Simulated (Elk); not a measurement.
# Band structure of Hg

```yaml
crystal:
  lattice:
    - [3.41330, 0.00000, 0.00000]
    - [0.00000, 5.49913, 0.00000]
    - [-1.69985, 0.00000, 3.02413]
  atoms:
    - { symbol: Hg, position: [0.65156, 0.25000, 0.80423] }
    - { symbol: Hg, position: [0.34844, 0.75000, 0.19577] }
```

Atom numbers follow the list: Hg1, Hg2.

Structure from Materials Project entry mp-975272 (possibly hypothetical), not relaxed further.

Spin–orbit coupling is left out, though it moves levels of the heavy atoms by tenths of an eV or more.

These are results of Elk 11.2.3 with local patches, DFT, PBE, all-electron APW+lo, Dirac cores, scalar-relativistic bands, not measurements.

Sampling and basis: a Γ-centred 11×6×11 k mesh, Fermi–Dirac smearing of 0.0544 eV, R·Kmax = 8 on the mean sphere radius, lmax = 10, no spin polarisation; no run of a second program bears this one out, and levels, gaps and moments can depend on Elk's basis and start.

Points in fractions of the reciprocal vectors of this cell: Γ (0, 0, 0), Z (0, 0.5, 0), D (0, 0.5, 0.5), B (0, 0, 0.5), A (-0.5, 0, 0.5), E (-0.5, 0.5, 0.5), C2 (-0.5, 0.5, 0). The path joins them by straight lines in the order Γ–Z–D–B–Γ–A–E–Z–C2; legs that retrace an earlier one aren't tabulated. Energies are in eV from the Fermi level.

Q: Metal or insulator at this level of theory?

A: No gap opens: metallic or semimetallic.

Q: Tabulate bands 15 to 21, counted from the lowest band of the run, along the path.

A: 
```tsv
k (1/Å)	point	band 15	band 16	band 17	band 18	band 19	band 20	band 21
0.00	Γ	-5.73	-5.41	-5.26	-1.31	-0.37	10.56	11.59
0.14		-5.70	-5.41	-5.28	-2.35	0.84	10.66	11.64
0.29		-5.61	-5.40	-5.33	-3.58	2.58	10.92	10.96
0.43		-5.52	-5.42	-5.41	-4.63	4.49	8.71	11.40
0.57	Z	-5.46	-5.46	-5.43	-5.43	6.54	6.54	11.97
0.74		-5.46	-5.46	-5.17	-5.17	6.60	6.60	10.60
0.92		-5.46	-5.46	-4.76	-4.76	6.56	6.56	8.60
1.09		-5.45	-5.45	-4.17	-4.17	5.29	5.29	8.00
1.26		-5.39	-5.39	-3.29	-3.29	3.28	3.28	8.42
1.44		-5.31	-5.31	-2.12	-2.12	1.36	1.36	8.95
1.61	D	-5.26	-5.26	-1.08	-1.08	0.07	0.07	8.77
1.80		-5.26	-5.23	-1.72	-1.19	0.32	1.16	7.69
1.99		-5.30	-5.24	-2.12	-1.71	1.62	2.45	5.76
2.18	B	-5.26	-5.24	-2.25	-1.91	2.63	3.22	4.51
2.35		-5.29	-5.26	-3.50	-0.72	1.96	3.68	4.56
2.53		-5.42	-5.28	-4.67	-0.41	2.46	2.67	6.51
2.70		-5.60	-5.46	-5.31	-0.78	1.35	4.59	8.50
2.87		-5.76	-5.50	-5.35	-1.09	0.45	6.86	9.58
3.05		-5.77	-5.39	-5.33	-1.26	-0.16	9.17	10.78
3.22	Γ	-5.73	-5.41	-5.26	-1.31	-0.37	10.56	11.59
3.40		-5.77	-5.46	-5.27	-1.25	-0.16	9.69	10.31
3.57		-5.76	-5.57	-5.27	-1.06	0.44	7.31	9.15
3.75		-5.62	-5.48	-5.26	-0.70	1.33	4.90	8.09
3.93		-5.44	-5.25	-4.60	-0.20	2.39	2.80	6.66
4.10		-5.30	-5.25	-3.36	-0.33	1.87	3.47	4.68
4.28	A	-5.25	-5.24	-2.17	-1.47	2.51	3.37	4.06
4.47		-5.26	-5.23	-2.07	-1.26	1.40	2.74	5.44
4.66		-5.26	-5.20	-1.73	-0.75	0.16	1.57	7.31
4.85	E	-5.25	-5.25	-1.11	-1.11	0.45	0.45	8.22
5.03		-5.29	-5.29	-2.07	-2.07	1.67	1.67	8.38
5.20		-5.40	-5.40	-3.26	-3.26	3.63	3.63	8.39
5.38		-5.49	-5.49	-4.17	-4.17	5.70	5.70	7.96
5.55		-5.51	-5.51	-4.78	-4.78	6.74	6.74	8.81
5.73		-5.51	-5.51	-5.17	-5.17	6.62	6.62	10.93
5.91	Z	-5.46	-5.46	-5.43	-5.43	6.54	6.54	11.97
6.12		-5.51	-5.51	-5.10	-5.10	6.65	6.65	10.46
6.33		-5.50	-5.50	-4.57	-4.57	6.57	6.57	8.16
6.54		-5.44	-5.44	-3.67	-3.67	4.44	4.44	8.18
6.75		-5.31	-5.31	-2.34	-2.34	2.02	2.02	8.49
6.96	C2	-5.25	-5.25	-1.14	-1.14	0.45	0.45	8.27
```

Cost: the Elk run behind this (2 atoms in its input) needed 3.7 min of wall time on one thread (processor not recorded).
